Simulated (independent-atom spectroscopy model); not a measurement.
Simulated characterisation of Ce₂Pd₂Pb

Density 9.61 g/cm³ (from a cell in the Crystallography Open Database); formula mass 700 g/mol; mass fractions Ce 40.0 %, Pd 30.4 %, Pb 29.6 %.

**Electron backscattering and penetration.** Simulated by single-scattering Monte Carlo in a thick homogeneous target (6000 tracks per energy, so values carry statistical noise): Dirac partial-wave elastic cross sections of free atoms and continuous slowing down by the Joy-Luo formula, without straggling or secondary electrons. Tracks are followed down to 3 % of the beam energy or 100 eV, whichever is larger.

Beam tilt 45° from the normal.

```tsv
beam (keV)	backscatter coefficient	mean exit energy / beam energy	depth holding 99 % of tracks (nm)	median deposition depth (nm)	radius holding 90 % of exits (nm)
5	0.50	0.76	120	30	64
20	0.53	0.79	960	260	530
25	0.54	0.79	1400	370	740
```

**Microprobe k-ratios.** Simulated microprobe data: single-scattering Monte Carlo (8000 tracks, Dirac elastic cross sections, Joy-Luo stopping), k-ratios against notional pure-element standards, absorption on the way out, no fluorescence or Coster-Kronig feeding. H to Be give no line.

Beam 15 keV at normal incidence, take-off angle 40°.

```
 line  mass share (%)  k-ratio  k / mass fraction  escaping fraction  mean depth (nm)
Ce Lα            40.0    0.378               0.94               0.88              150
Pd Lα            30.4    0.274               0.90               0.74              180
Pb Mα            29.6    0.254               0.86               0.73              180
```

Timing: of two timed runs behind this (inputs of 10 atoms), the shorter needed 0.7 s of wall time and the longer 1.5 s, on one thread of Intel Xeon at 2.6 GHz (Ice Lake). The hosts were shared with other jobs, which can slow a run.
